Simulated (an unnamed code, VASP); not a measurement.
# ScAl2: VASP beside the unnamed code

```xyz
6
Lattice="0.0000 3.7936 3.7936 3.7936 0.0000 3.7936 3.7936 3.7936 0.0000" Properties=species:S:1:pos:R:3 pbc="T T T"
Sc    3.7936    3.7936    3.7936
Sc    5.6903    5.6903    5.6903
Al    0.9484    0.9484    0.9484
Al    0.9484    2.8452    2.8452
Al    2.8452    0.9484    2.8452
Al    2.8452    2.8452    0.9484
```

Alike in both runs: functional PBE; k mesh 10 × 10 × 10; occupations gaussian, width 0.1 eV; no spin polarisation.

The unnamed code relaxed the structure, and its values are those at the end. VASP's run is a single point on that final structure, the one shown.

```csv
,VASP,unnamed code
version,VASP 6.6.1,unnamed code
potentials or method,"VASP PAW PBE potentials, release 64 (Sc_sv, Al)","scalar-relativistic, plane waves, PAW"
plane-wave cutoff (eV),520,420
valence electrons in the cell,34,34
```

|  | VASP | unnamed code | unnamed code less VASP |
| --- | --- | --- | --- |
| gap on the k mesh at the Fermi level (eV) | none | none | - |
| pressure (GPa) | 0.0 | 0.0 | +0.02 |

A gap of «none» marks a metal or a gap that the smearing closes.

Run times:

|  | VASP | unnamed code |
| --- | --- | --- |
| wall time | not given | 21 s |
| run on | 1 core | 1 thread |
| processor | AMD EPYC 9R45 (Zen 5) | Intel Xeon 6975P-C (Granite Rapids) |
| launch command | `mpirun -np 1 vasp_std > vasp.out` | `dft run input.yaml --threads 1 --pin off --max-ram 2048MiB --backend cpu --events-out ev --progress --plain --runs-dir out` |

Each time is that of a single run on a shared host, so it is rough. The unnamed code's time covers its whole relaxation, of 4 steps. The unnamed code was a development build.
